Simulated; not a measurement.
**AlP: an elastic constant from a strain scan**

Method: DFT PBE, scalar-relativistic, plane waves, PAW. The runs took a 420 eV cutoff, a Γ-centred 8×8×8 mesh and Gaussian smearing (0.05 eV). No spin polarisation. Energies are free energies at this smearing, counted from the undisturbed cell; pressure is positive in compression.

The undisturbed cell (relaxed at this level):

```xyz
2
Lattice="0.0000 2.7534 2.7534 2.7534 0.0000 2.7534 2.7534 2.7534 0.0000" Properties=species:S:1:pos:R:3 pbc="T T T"
Al    0.0000    0.0000    0.0000
P     4.1301    4.1301    4.1301
```

The cell is strained by ε times the Voigt pattern (1, 0, 0, 0, 0, 0) (xx, yy, zz, yz, xz, xy; engineering shear) with fractional coordinates fixed. The cell holds 2 atoms in V0 = 41.75 Å³. The stress column is τ = (1/V0) dE/dε, got from the stress tensor σ (compression positive) at each point as −det(1 + εP) σ : P(1 + εP)⁻¹, with P the pattern as a tensor.

```
      ε  ΔE (meV/atom)  τ (GPa)
-0.0400         13.555   -5.195
-0.0300          7.638   -3.886
-0.0200          3.421   -2.591
-0.0100          0.882   -1.310
 0.0000          0.000   -0.044
 0.0100          0.759    1.205
 0.0200          3.132    2.436
 0.0300          7.098    3.647
 0.0350          9.671    4.246
 0.0400              ?        ?
```

Which combination of elastic constants does this scan measure, and how large is it?

For small ε, τ = τ0 + Kε with K = pᵀCp, which for this pattern is C11 in the cubic axes. The parabola through τ at ε = -0.0100, 0 and 0.0100 has slope K = 126 GPa at zero. The energies per cell, E = NΔE, of the same two points give K = 2[E(ε₊)/ε₊ − E(ε₋)/ε₋]/[(ε₊ − ε₋)V0] = 126 GPa, in agreement.

Predict the withheld row at ε = 0.0400 from the harmonic law, and compare.

ΔE = V0(τ0 ε + Kε²/2)/N = 12.876 meV/atom and τ = 4.99 GPa. The calculation gives 12.629 meV/atom and 4.84 GPa, a miss of 1.9 % of the harmonic energy, so the harmonic law still holds here.

Cost: 10 runs of about 0.3 core-minutes in all, on Arm Neoverse V2 (shared hosts).